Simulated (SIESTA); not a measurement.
HBr under changes of volume

One of the cells (29.390 Å³/atom); the others are scaled copies at fixed shape and fractional positions:

```
Br H
1.0
     3.37599    0.00000    0.00000
     1.68799    4.06556    0.00000
     1.68799    0.00000    4.28258
Br H
1 1
Direct
  0.50977 0.99728 0.98875
  0.01527 0.00126 0.99653
```

The cell comes from a database or a generator and needn't be the stable form of this composition.

- Program: SIESTA 5.4.2
- Functional: PBE
- Potentials or basis: PseudoDojo 0.4 standard (PBE files)
- Basis: DZP (energy shift 0.003 Ry)
- Grid cutoff: 500 Ry
- Energy shift: 0.003 Ry
- k mesh: 9 × 7 × 6
- Occupations: fermi-dirac, width 0.05 eV
- Spin: no spin polarisation

```csv
volume (Å³/atom),energy over the lowest point (meV/atom),pressure (GPa),gap on the mesh (eV),largest force (eV/Å)
27.085,9.71,1.7,1.62,0.539
27.661,4.50,1.2,1.55,0.570
28.237,1.27,0.6,1.49,0.599
29.390,0.00,-0.3,1.38,0.653
29.966,?,?,?,?
30.542,4.60,-1.0,1.27,0.701
```

What does the run at 29.966 Å³/atom give?

Energy over the lowest point 1.63 meV/atom; pressure -0.6 GPa; gap on the mesh 1.32 eV; largest force 0.678 eV/Å.

Worked out: A Birch-Murnaghan fit of order 3 (a polynomial in V^(-2/3)) to the other rows has its minimum at 29.03 Å³/atom with B0 = V·E''(V) = 22 GPa and B' = 4.0 at fixed shape and positions, which overstates the stiffness. It gives 1.64 meV/atom at 29.966 Å³/atom, against the run's 1.63, and -dE/dV = -0.6 GPa, against -0.6. A straight line through the other rows of the gap, of slope -2.88 eV per unit of ln V, gives 1.32 eV, against the run's 1.32.

Energies are extrapolated to zero smearing.

Caveats: an odd mesh through Γ misses points on the zone boundary, where band edges often lie; the basis of atomic orbitals isn't converged, which shifts pressures, moduli and gaps. Spin-orbit coupling on Br is left out.

Time and hardware: 6 timed runs behind this (PBE single point; inputs of 2 atoms) took 4 to 4.2 s of wall time each (median 4.2 s), on one thread of Arm Neoverse V2. Launch command of the longest: `siesta HBr.fdf > HBr.out 2>&1`. The hosts were shared with other jobs, which can slow a run.
